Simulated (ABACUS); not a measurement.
# PbS (Cmcm) in ABACUS: settings compared

Aim: see how the results for PbS move with the level of theory and the settings. Levels: r2SCAN, PBE. Tasks: single point, relaxation of cell and atoms.

Everything below comes from runs of ABACUS 3.10.1. Logs are shortened: lines on timing, memory, paths and dates and some standing lists are left out, and cuts for length are marked.

### Step 1. The crystal as given

Symmetry: Cmcm, No. 63, orthorhombic system. The conventional cell has a = 4.160 Å, b = 11.983 Å, c = 4.279 Å, α = 90.00°, β = 90.00°, γ = 90.00°. Pb (site symmetry m2m) is surrounded by 5 S at 2.69 to 2.99 Å. S (site symmetry m2m) is surrounded by 5 Pb at 2.69 to 2.99 Å.

Measurements of this composition are mostly on another form, of space group No. 225.

### Step 2. Single point, r2SCAN

run_abacus.py

```python
"""ABACUS run from a structure file: ASE reads it, the script writes STRU, KPT and INPUT."""
import re
import subprocess
from ase.io import read
from ase.units import Bohr

atoms = read("PbS.xyz")
atoms = atoms[(-atoms.numbers).argsort(kind="stable")]  # ABACUS lists atoms element by element
pseudo = {'Pb': 'Pb_ONCV_PBE-1.2.upf', 'S': 'S_ONCV_PBE-1.2.upf'}
orbital = {}
magmoms = None
kmesh = [4, 4, 4]
params = {
    'suffix': 'PbS',
    'calculation': 'scf',
    'basis_type': 'pw',
    'pseudo_dir': './',
    'symmetry': 1,
    'dft_functional': 'MGGA_X_R2SCAN+MGGA_C_R2SCAN',
    'ecutwfc': 73,
    'pseudo_rcut': 10,
    'nspin': 1,
    'nbands': 30,
    'ks_solver': 'dav',
    'smearing_method': 'fd',
    'smearing_sigma': 0.00367493,
    'scf_thr': 1e-08,
    'scf_nmax': 100,
    'mixing_type': 'broyden',
    'mixing_beta': 0.7,
    'cal_force': 1,
    'cal_stress': 1,
    'mixing_tau': 1,
    'out_chg': 1,
    'kpar': 4,
}

symbols = atoms.get_chemical_symbols()
elements = list(dict.fromkeys(symbols))
lines = ["ATOMIC_SPECIES"] + [f"{e} {atoms.get_masses()[symbols.index(e)]:.4f} {pseudo[e]}" for e in elements]
if orbital:
    lines += ["", "NUMERICAL_ORBITAL"] + [orbital[e] for e in elements]
lines += ["", "LATTICE_CONSTANT", f"{1 / Bohr:.10f}", "", "LATTICE_VECTORS"]
lines += [" ".join(f"{x:.10f}" for x in v) for v in atoms.cell]
lines += ["", "ATOMIC_POSITIONS", "Direct"]
for e in elements:
    lines += ["", e, "0.0", str(symbols.count(e))]
    for i, p in enumerate(atoms.get_scaled_positions(wrap=False)):
        if symbols[i] == e:
            mag = "" if magmoms is None else " mag " + " ".join(str(x) for x in (magmoms[i] if isinstance(magmoms[i], list) else [magmoms[i]]))
            lines.append(" ".join(f"{x:.10f}" for x in p) + " 1 1 1" + mag)
open("STRU", "w").write("\n".join(lines) + "\n")
open("KPT", "w").write("K_POINTS\n0\nGamma\n%d %d %d 0 0 0\n" % tuple(kmesh))
open("INPUT", "w").write("INPUT_PARAMETERS\n" + "".join(f"{k:<20s}{v}\n" for k, v in params.items()))

done = subprocess.run(['mpirun', '-np', '4', 'abacus'])
if done.returncode:
    raise SystemExit(done.returncode)
log = open("OUT.PbS/running_scf.log").read()
print("final energy (eV):", re.findall(r"FINAL_ETOT_IS (\S+)", log))
```

PbS.xyz

```xyz
4
Lattice="2.0799526950 -5.9912968650 0.0000000000 2.0799526950 5.9912968650 0.0000000000 0.0000000000 0.0000000000 4.2793209400" Properties=species:S:1:pos:R:3 pbc="T T T"
Pb     2.0799526950      4.4268092859      1.0698302350
Pb     2.0799526950     -4.4268092859      3.2094907050
S      2.0799526950      1.7399074789      1.0698302350
S      2.0799526950     -1.7399074789      3.2094907050
```

Potentials or basis: SG15 ONCV 1.2 PBE, plane waves.

On the command line:

```
> OMP_NUM_THREADS=1 python run_abacus.py > log
```

running log:

```text
ABACUS v3.10.1

               Atomic-orbital Based Ab-initio Computation at UStc

 ------------------------------------------------------------------------------------

 READING GENERAL INFORMATION
                           global_out_dir = OUT.PbS/
                           global_in_card = INPUT
                               pseudo_dir = ./
                              orbital_dir =
                                    DSIZE = 4
                                    GSIZE = 1

 READING UNITCELL INFORMATION
                                    ntype = 2
                  lattice constant (Bohr) = 1.88973
              lattice constant (Angstrom) = 1

 READING ATOM TYPE 1
                               atom label = Pb
                      L=0, number of zeta = 1
                      L=1, number of zeta = 1
                      L=2, number of zeta = 1
             number of atom for this type = 2

 READING ATOM TYPE 2
                               atom label = S
                      L=0, number of zeta = 1
                      L=1, number of zeta = 1
                      L=2, number of zeta = 1
             number of atom for this type = 2

                        TOTAL ATOM NUMBER = 4
DIRECT COORDINATES
    atom                   x                   y                   z     mag                  vx                  vy                  vz
taud_Pb1            0.1305633500        0.8694366500        0.2500000000  0.0000        0.0000000000        0.0000000000        0.0000000000
taud_Pb2            0.8694366500        0.1305633500        0.7500000000  0.0000        0.0000000000        0.0000000000        0.0000000000
taud_S1            0.3547970900        0.6452029100        0.2500000000  0.0000        0.0000000000        0.0000000000        0.0000000000
taud_S2            0.6452029100        0.3547970900        0.7500000000  0.0000        0.0000000000        0.0000000000        0.0000000000

                          Volume (Bohr^3) = 719.74
                             Volume (A^3) = 106.654

 Lattice vectors: (Cartesian coordinate: in unit of a_0)
             +2.07995             -5.9913                  +0
             +2.07995             +5.9913                  +0
                   +0                  +0            +4.27932
 Reciprocal vectors: (Cartesian coordinate: in unit of 2 pi/a_0)
             +0.24039          -0.0834544                  +0
             +0.24039          +0.0834544                  -0
                   -0                  -0           +0.233682
 The esolver type has been set to : ksdft_pw

                PAO radial cut off (Bohr) = 10

 Read in pseudopotential file is Pb_ONCV_PBE-1.2.upf
                     pseudopotential type = NC
          exchange-correlation functional = PBE
                 nonlocal core correction = 0
                        valence electrons = 14
                                     lmax = 3
                           number of zeta = 0
                     number of projectors = 8
[... 180 lines left out ...]
 --------------- sum -------------------
        1            599           9345

 SETUP NONLOCAL PSEUDOPOTENTIALS IN PLANE WAVE BASIS
 Pb non-local projectors:
 projector 1 L=0
 projector 2 L=0
 projector 3 L=1
 projector 4 L=1
 projector 5 L=2
 projector 6 L=2
 projector 7 L=3
 projector 8 L=3
 S non-local projectors:
 projector 1 L=0
 projector 2 L=0
 projector 3 L=1
 projector 4 L=1
      TOTAL NUMBER OF NONLOCAL PROJECTORS = 80

 Init Non-Local PseudoPotential table :
 Init Non-Local-Pseudopotential done.

                                     npwx = 7577

 -------------------------------------------
 SELF-CONSISTENT
 -------------------------------------------
                                 init_chg = atomic

 PW ALGORITHM --------------- ION=   1  ELEC=   1--------------------------------

 Notice: Threshold on eigenvalues was too large.
 hsover_error=0.4 > DRHO=0.304189
 Origin diag ethr = 0.01
 New diag ethr = 0.000760472

 Density error is 0.304265482697
                          Error Threshold = 0.000760472184761
----------------------------------------------------------
     Energy           Rydberg                 eV
----------------------------------------------------------
 E_KohnSham     -265.4322176588      -3611.3905929359
 E_Harris       -266.0657438430      -3620.0101588730
 E_Fermi        0.6004119470         8.1690236271
----------------------------------------------------------
[... 75 lines left out ...]
 Density error is 3.61182383864e-09
                          Error Threshold = 8.59256558893e-11
----------------------------------------------------------
     Energy           Rydberg                 eV
----------------------------------------------------------
 E_KohnSham     -265.6016574512      -3613.6959395802
 E_KS(sigma->0) -265.6016574504      -3613.6959395691
 E_Harris       -265.6015167943      -3613.6940258453
 E_band         -7.8037698108        -106.1757353075
 E_one_elec     -62.8805764736       -855.5341335657
 E_Hartree      52.0776714299        708.5530700180
 E_xc           -35.8282382931       -487.4681900877
 E_Ewald        -218.9705141127      -2979.2466859227
 E_entropy(-TS) -0.0000000016        -0.0000000222
 E_descf        0.0000000000         0.0000000000
 E_exx          0.0000000000         0.0000000000
 E_Fermi        0.6290875961         8.5591758476
----------------------------------------------------------

 charge density convergence is achieved
 final etot is -3613.6959396 eV
 EFERMI = 8.5591758476 eV

 STATE ENERGY(eV) AND OCCUPATIONS    NSPIN == 1
 1/6 kpoint (Cartesian) = 0.0000 0.0000 0.0000 (7577 pws)
       1       -8.29895      0.0312500
       2       -8.13702      0.0312500
       3       -8.12586      0.0312500
       4       -8.11744      0.0312500
       5       -8.08577      0.0312500
       6       -8.07093      0.0312500
[... 182 lines left out ...]
      29        17.0074    2.60445e-75
      30        17.3603    2.23894e-78

------------------------------------------------------------------------------------------
 TOTAL-FORCE (eV/Angstrom)
------------------------------------------------------------------------------------------
                       Pb1         0.0000000000        -0.1338587817         0.0000000000
                       Pb2         0.0000000000         0.1338587817         0.0000000000
                        S1         0.0000000000         0.0733969789         0.0000000000
                        S2         0.0000000000        -0.0733969789         0.0000000000
------------------------------------------------------------------------------------------

----------------------------------------------------------------
 TOTAL-STRESS (KBAR)
----------------------------------------------------------------
        -8.8384001742         0.0000000000         0.0000000000
         0.0000000000       -10.7146880719        -0.0000000000
         0.0000000000        -0.0000000000        -9.4988799306
----------------------------------------------------------------
 TOTAL-PRESSURE: -9.683989 KBAR

 --------------------------------------------
 !FINAL_ETOT_IS -3613.6959395801995925 eV
 --------------------------------------------
```

STRU:

```text
ATOMIC_SPECIES
Pb 207.2000 Pb_ONCV_PBE-1.2.upf
S 32.0600 S_ONCV_PBE-1.2.upf

LATTICE_CONSTANT
1.8897261258

LATTICE_VECTORS
2.0799526950 -5.9912968650 0.0000000000
2.0799526950 5.9912968650 0.0000000000
0.0000000000 0.0000000000 4.2793209400

ATOMIC_POSITIONS
Direct

Pb
0.0
2
0.1305633500 0.8694366500 0.2500000000 1 1 1
0.8694366500 0.1305633500 0.7500000000 1 1 1

S
0.0
2
0.3547970900 0.6452029100 0.2500000000 1 1 1
0.6452029100 0.3547970900 0.7500000000 1 1 1
```

Wall time 2.7 min (4 MPI ranks of AMD EPYC 7R43 (Zen 3), shared host); peak memory 0.76 GiB.

Results:

* Free energy: -3613.6959 eV
* Pressure: -1.0 GPa
* Largest force: 0.134 eV/Å
* Band gap on the k mesh: 1.52 eV, indirect (least direct gap 1.85 eV)

Forces on the atoms (eV/Å):
```
Pb   0.000 -0.134  0.000
Pb   0.000  0.134  0.000
S    0.000  0.073  0.000
S    0.000 -0.073  0.000
```

Levels at points of the mesh, in eV from the valence-band top:
```
           k point  band 17  band 18  band 19  band 20  band 21  band 22  band 23  band 24
(0.00, 0.00, 0.00)    -2.24    -1.49    -1.33    -0.35     5.21     5.30     5.47     6.05
(0.50, 0.00, 0.00)    -1.13    -0.96    -0.30    -0.20     2.24     2.28     2.61     3.35
(0.50, 0.50, 0.00)    -1.86    -1.71    -1.16    -0.33     1.52     4.89     5.52     5.67
(0.00, 0.00, 0.50)    -0.90    -0.90     0.00     0.00     2.28     2.28     3.17     3.17
(0.50, 0.00, 0.50)    -2.96    -2.96    -1.32    -1.32     3.91     3.91     5.78     5.78
(0.50, 0.50, 0.50)    -1.00    -1.00    -0.30    -0.30     2.05     2.05     3.57     3.57
```

Caveat: the potentials were made for another functional, which shifts forces and pressure; spin-orbit coupling is left out, which as a rule narrows the gap of such compounds by several tenths of an eV.

### Step 3. Relaxation of cell and atoms, r2SCAN

INPUT

```
INPUT_PARAMETERS
suffix              PbS
calculation         cell-relax
basis_type          pw
pseudo_dir          ./
symmetry            1
dft_functional      MGGA_X_R2SCAN+MGGA_C_R2SCAN
ecutwfc             73
pseudo_rcut         10
nspin               1
nbands              24
ks_solver           dav
smearing_method     fd
smearing_sigma      0.00367493
scf_thr             1e-08
scf_nmax            100
mixing_type         broyden
mixing_beta         0.7
cal_force           1
cal_stress          1
mixing_tau          1
relax_nmax          60
force_thr_ev        0.02
relax_method        cg
out_stru            1
stress_thr          1
kpar                4
```

STRU

```
ATOMIC_SPECIES
Pb 207.2000 Pb_ONCV_PBE-1.2.upf
S 32.0600 S_ONCV_PBE-1.2.upf

LATTICE_CONSTANT
1.8897261246

LATTICE_VECTORS
2.0799526950 -5.9912968650 0.0000000000
2.0799526950 5.9912968650 0.0000000000
0.0000000000 0.0000000000 4.2793209400

ATOMIC_POSITIONS
Direct

Pb
0.0
2
0.1305633500 0.8694366500 0.2500000000 1 1 1
0.8694366500 0.1305633500 0.7500000000 1 1 1

S
0.0
2
0.3547970900 0.6452029100 0.2500000000 1 1 1
0.6452029100 0.3547970900 0.7500000000 1 1 1
```

KPT

```
K_POINTS
0
Gamma
4 4 4 0 0 0
```

Potentials or basis: SG15 ONCV 1.2 PBE, plane waves.

On the command line:

```
> OMP_NUM_THREADS=1 mpirun -np 4 abacus > log
```

It took 6.3 min on 4 MPI ranks of AMD EPYC 7R43 (Zen 3), shared host; peak memory 0.76 GiB.

Results (log left out):

- Free energy: -3613.7016 eV
- Relaxed volume: 26.26 Å³/atom
- Relaxed cell: a = 6.307 Å, b = 6.307 Å, c = 4.258 Å, α = 90.00°, β = 90.00°, γ = 141.68°
- Space group after relaxing (to 0.05 Å): Cmcm (No. 63)
- Energy gained by relaxing: 1.4 meV/atom
- Ionic steps: 3
- Pressure after relaxing: 0.0 GPa
- Largest force after relaxing: 0.015 eV/Å
- Band gap on the k mesh: 1.52 eV, indirect (least direct gap 1.86 eV)

Forces on the atoms (eV/Å):
```
Pb   0.000 -0.004  0.000
Pb   0.000  0.004  0.000
S    0.000 -0.015  0.000
S    0.000  0.015  0.000
```

Stress tensor (GPa, compression positive):
```
-0.01  0.00  0.00
 0.00  0.06  0.00
 0.00  0.00 -0.09
```

The path:
```
step  energy change (eV)  largest force (eV/Å)  pressure (GPa)  volume (Å³)
   1              0.0000                0.1349           -0.97       106.65
   2             -0.0036                0.1005            0.60       104.09
   3             -0.0057                0.0155           -0.01       105.05
```

Final structure:
```
Pb S
1.0
     2.07039   -5.95794    0.00000
     2.07039    5.95794    0.00000
     0.00000    0.00000    4.25819
Pb S
2 2
Direct
  0.13091 0.86909 0.25000
  0.86909 0.13091 0.75000
  0.35461 0.64539 0.25000
  0.64539 0.35461 0.75000
```

Levels at points of the mesh, in eV from the valence-band top:
```csv
k point,band 18,band 19,band 20,band 21,band 22,band 23
"(0.00, 0.00, 0.00)",-1.55,-1.38,-0.37,5.29,5.33,5.46
"(0.50, 0.00, 0.00)",-1.01,-0.29,-0.22,2.25,2.29,2.61
"(0.50, 0.50, 0.00)",-1.76,-1.20,-0.34,1.52,4.92,5.58
"(0.00, 0.00, 0.50)",-0.95,0.00,0.00,2.28,2.28,3.17
"(0.50, 0.00, 0.50)",-3.03,-1.36,-1.36,3.95,3.95,5.82
"(0.50, 0.50, 0.50)",-1.05,-0.31,-0.31,2.10,2.10,3.58
```

Caveat: the potentials were made for another functional, which shifts forces and pressure; spin-orbit coupling is left out, which as a rule narrows the gap of such compounds by several tenths of an eV.

[end of part 1 of 3]
